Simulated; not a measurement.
A relaxation computed with an electronic-structure code, from input to last step.

```yaml
crystal:
  lattice:
    - [5.9166507892, -3.7128501116, 0.1102712937]
    - [5.9166507892, 3.7128501116, 0.1102712937]
    - [-2.6278455767, 0.0, 5.3024261729]
  atoms:
    - { symbol: W, position: [0.8430869962, 0.8430869962, 0.3138753551] }
    - { symbol: W, position: [0.3430872883, 0.3430872883, 0.3138750372] }
    - { symbol: W, position: [0.6569115043, 0.6569115043, 0.6861271803] }
    - { symbol: W, position: [0.1569115089, 0.1569115089, 0.6861264893] }
    - { symbol: W, position: [-6.616e-07, -6.616e-07, 2.2703e-06] }
    - { symbol: W, position: [0.4999990274, 0.4999990274, 1.0000020915] }
    - { symbol: O, position: [0.1685532627, 0.1685532627, 0.0441696619] }
    - { symbol: O, position: [0.6685533992, 0.6685533992, 0.0441709287] }
    - { symbol: O, position: [0.3314453608, 0.3314453608, 0.9558251801] }
    - { symbol: O, position: [0.8314455292, 0.8314455292, 0.9558263858] }
    - { symbol: O, position: [0.5221052369, 0.5221052369, 0.3371171979] }
    - { symbol: O, position: [0.022104913, 0.022104913, 0.337117333] }
    - { symbol: O, position: [0.9778958525, 0.9778958525, 0.6628855707] }
    - { symbol: O, position: [0.477895699, 0.477895699, 0.6628857531] }
    - { symbol: O, position: [0.7500010954, 0.7500010954, 0.499996361] }
    - { symbol: O, position: [0.2500008194, 0.2500008194, 0.4999967523] }
    - { symbol: O, position: [0.7499992473, 0.2499997944, 3.2093e-06] }
    - { symbol: O, position: [0.2499997944, 0.7499992473, 3.2093e-06] }
    - { symbol: O, position: [0.4036484794, 0.9036491312, 0.6926843551] }
    - { symbol: O, position: [0.9036491312, 0.4036484794, 0.6926843551] }
    - { symbol: O, position: [0.5963530013, 0.0963525145, 0.3073111617] }
    - { symbol: O, position: [0.0963525145, 0.5963530013, 0.3073111617] }
basis:
  ecutwfc: 420
kpoints:
  mp_grid: { grid: [6, 6, 8] }
hamiltonian:
  xc: pbesol
scf:
  occupations: { method: gaussian, width: 0.1 }
output:
  forces: true
  stress: true
  eigenvalues: true
relax:
  adjacent_minimum: "off"
  f_tol: 0.01
  max_steps: 30
  cell: { stress_tol: 0.1, fix: [volume] }
```

```bash
dft run input.yaml --threads 4 --pin off --max-ram 10240MiB --backend cpu --events-out ev --progress --plain --runs-dir out
```

Theory: DFT PBEsol, scalar-relativistic, plane waves, PAW.

The volume is held at 0.94 times that of the relaxed cell.

Of 5 frames 4 are shown, positions in Å and forces in eV/Å; the SCF threshold varies from step to step. Steps run on the plane waves of an earlier cell, with a Pulay correction in the pressure. The basis is chosen afresh for the last frame, the zero of the energies, and at times for earlier ones too; energy and pressure can step there, also at an unchanged geometry. Where two frames share a geometry here, they differ by under 2 meV/atom and 0.3 GPa.

```xyz
22
Lattice="5.9167 -3.7128 0.1103 5.9167 3.7128 0.1103 -2.6278 0.0000 5.3024" Properties=species:S:1:pos:R:3:forces:R:3 pbc="T T T" step=1 free_energy_over_end_meV_per_atom=0.53 pressure_GPa=20.43
W     9.1517    0.0000    1.8502    0.1824    0.0000   -0.1110
W     3.2350    0.0000    1.7400    0.1824    0.0000   -0.1110
W     5.9704    0.0000    3.7830   -0.1824    0.0000    0.1110
W     0.0538    0.0000    3.6727   -0.1824    0.0000    0.1110
W     0.0000    0.0000    0.0000    0.0000    0.0000    0.0000
W     3.2888    0.0000    5.4127    0.0000    0.0000    0.0000
O     1.8785    0.0000    0.2714    0.1080    0.0000    0.1315
O     7.7951    0.0000    0.3817    0.1080    0.0000    0.1315
O     1.4103    0.0000    5.1413   -0.1080    0.0000   -0.1315
O     7.3270    0.0000    5.2516   -0.1080    0.0000   -0.1315
O     5.2923    0.0000    1.9027    0.0664    0.0000    0.1561
O    -0.6243    0.0000    1.7924    0.0664    0.0000    0.1561
O     9.8298    0.0000    3.7306   -0.0664    0.0000   -0.1561
O     3.9131    0.0000    3.6203   -0.0664    0.0000   -0.1561
O     7.5611    0.0000    2.8166    0.0000    0.0000    0.0000
O     1.6444    0.0000    2.7063    0.0000    0.0000    0.0000
O     5.9167   -1.8564    0.1103    0.0000    0.0000    0.0000
O     5.9167    1.8564    0.1103    0.0000    0.0000    0.0000
O     5.9145    1.8564    3.8171   -0.0450    0.0000    0.0272
O     5.9145   -1.8564    3.8171   -0.0450    0.0000    0.0272
O     3.2909   -1.8564    1.7059    0.0450    0.0000   -0.0272
O     3.2909    1.8564    1.7059    0.0450    0.0000   -0.0272
22
Lattice="5.9130 -3.7186 0.1082 5.9130 3.7186 0.1082 -2.6280 0.0000 5.2983" Properties=species:S:1:pos:R:3:forces:R:3 pbc="T T T" step=2 free_energy_over_end_meV_per_atom=0.03 pressure_GPa=20.01
W     9.1509    0.0000    1.8423   -0.0079    0.0000    0.0057
W     3.2378    0.0000    1.7341   -0.0079    0.0000    0.0057
W     5.9603    0.0000    3.7807    0.0079    0.0000   -0.0057
W     0.0472    0.0000    3.6725    0.0079    0.0000   -0.0057
W     0.0000    0.0000    0.0000    0.0000    0.0000    0.0000
W     3.2851    0.0000    5.4065    0.0000    0.0000    0.0000
O     1.8784    0.0000    0.2760    0.0135    0.0000    0.0405
O     7.7914    0.0000    0.3842    0.0135    0.0000    0.0405
O     1.4067    0.0000    5.1306   -0.0135    0.0000   -0.0405
O     7.3197    0.0000    5.2388   -0.0135    0.0000   -0.0405
O     5.2928    0.0000    1.9026    0.0300    0.0000    0.0307
O    -0.6202    0.0000    1.7944    0.0300    0.0000    0.0307
O     9.8183    0.0000    3.7204   -0.0300    0.0000   -0.0307
O     3.9053    0.0000    3.6121   -0.0300    0.0000   -0.0307
O     7.5556    0.0000    2.8115    0.0000    0.0000    0.0000
O     1.6425    0.0000    2.7033    0.0000    0.0000    0.0000
O     5.9130   -1.8593    0.1082    0.0000    0.0000    0.0000
O     5.9130    1.8593    0.1082    0.0000    0.0000    0.0000
O     5.9012    1.8593    3.8167   -0.0176    0.0000    0.0109
O     5.9012   -1.8593    3.8167   -0.0176    0.0000    0.0109
O     3.2969   -1.8593    1.6981    0.0176    0.0000   -0.0109
O     3.2969    1.8593    1.6981    0.0176    0.0000   -0.0109
22
Lattice="5.9143 -3.7187 0.1053 5.9143 3.7187 0.1053 -2.6312 0.0000 5.2982" Properties=species:S:1:pos:R:3:forces:R:3 pbc="T T T" step=3 free_energy_over_end_meV_per_atom=0.00 pressure_GPa=19.93
W     9.1524    0.0000    1.8371   -0.0236    0.0000    0.0145
W     3.2381    0.0000    1.7318   -0.0236    0.0000    0.0145
W     5.9594    0.0000    3.7771    0.0236    0.0000   -0.0145
W     0.0450    0.0000    3.6717    0.0236    0.0000   -0.0145
W     0.0000    0.0000    0.0000    0.0000    0.0000    0.0000
W     3.2832    0.0000    5.4035    0.0000    0.0000    0.0000
O     1.8786    0.0000    0.2762    0.0035    0.0000    0.0104
O     7.7930    0.0000    0.3816    0.0035    0.0000    0.0104
O     1.4045    0.0000    5.1273   -0.0035    0.0000   -0.0104
O     7.3189    0.0000    5.2326   -0.0035    0.0000   -0.0104
O     5.2943    0.0000    1.9001    0.0073    0.0000    0.0084
O    -0.6201    0.0000    1.7948    0.0073    0.0000    0.0084
O     9.8176    0.0000    3.7141   -0.0073    0.0000   -0.0084
O     3.9032    0.0000    3.6087   -0.0073    0.0000   -0.0084
O     7.5559    0.0000    2.8071    0.0000    0.0000    0.0000
O     1.6416    0.0000    2.7018    0.0000    0.0000    0.0000
O     5.9143   -1.8594    0.1053    0.0000    0.0000    0.0000
O     5.9143    1.8594    0.1053    0.0000    0.0000    0.0000
O     5.8983    1.8594    3.8143   -0.0047    0.0000    0.0029
O     5.8983   -1.8594    3.8143   -0.0047    0.0000    0.0029
O     3.2992   -1.8594    1.6946    0.0047    0.0000   -0.0029
O     3.2992    1.8594    1.6946    0.0047    0.0000   -0.0029
22
Lattice="5.9145 -3.7187 0.1050 5.9145 3.7187 0.1050 -2.6315 0.0000 5.2982" Properties=species:S:1:pos:R:3:forces:R:3 pbc="T T T" step=5 free_energy_over_end_meV_per_atom=0.00 pressure_GPa=19.92
W     9.1523    0.0000    1.8368   -0.0049    0.0000    0.0031
W     3.2378    0.0000    1.7318   -0.0049    0.0000    0.0031
W     5.9597    0.0000    3.7765    0.0049    0.0000   -0.0031
W     0.0452    0.0000    3.6714    0.0049    0.0000   -0.0031
W     0.0000    0.0000    0.0000    0.0000    0.0000    0.0000
W     3.2830    0.0000    5.4032    0.0000    0.0000    0.0000
O     1.8787    0.0000    0.2765   -0.0047    0.0000    0.0015
O     7.7932    0.0000    0.3816   -0.0047    0.0000    0.0015
O     1.4043    0.0000    5.1267    0.0047    0.0000   -0.0015
O     7.3187    0.0000    5.2317    0.0047    0.0000   -0.0015
O     5.2946    0.0000    1.9001    0.0036    0.0000   -0.0035
O    -0.6199    0.0000    1.7950    0.0036    0.0000   -0.0035
O     9.8174    0.0000    3.7132   -0.0036    0.0000    0.0035
O     3.9029    0.0000    3.6082   -0.0036    0.0000    0.0035
O     7.5560    0.0000    2.8066    0.0000    0.0000    0.0000
O     1.6415    0.0000    2.7016    0.0000    0.0000    0.0000
O     5.9145   -1.8594    0.1050    0.0000    0.0000    0.0000
O     5.9145    1.8594    0.1050    0.0000    0.0000    0.0000
O     5.8979    1.8594    3.8141   -0.0003    0.0000    0.0002
O     5.8979   -1.8594    3.8141   -0.0003    0.0000    0.0002
O     3.2995   -1.8594    1.6941    0.0003    0.0000   -0.0002
O     3.2995    1.8594    1.6941    0.0003    0.0000   -0.0002
```

The run took 2.6 min on 4 threads of Oxide Virtual Turin-like Processor (Zen 5), on a shared host, peak memory 2 GiB.

Spin–orbit coupling is left out, which can shift energies with elements as heavy as these. Spin polarisation was left out, and a magnetic state may lie lower.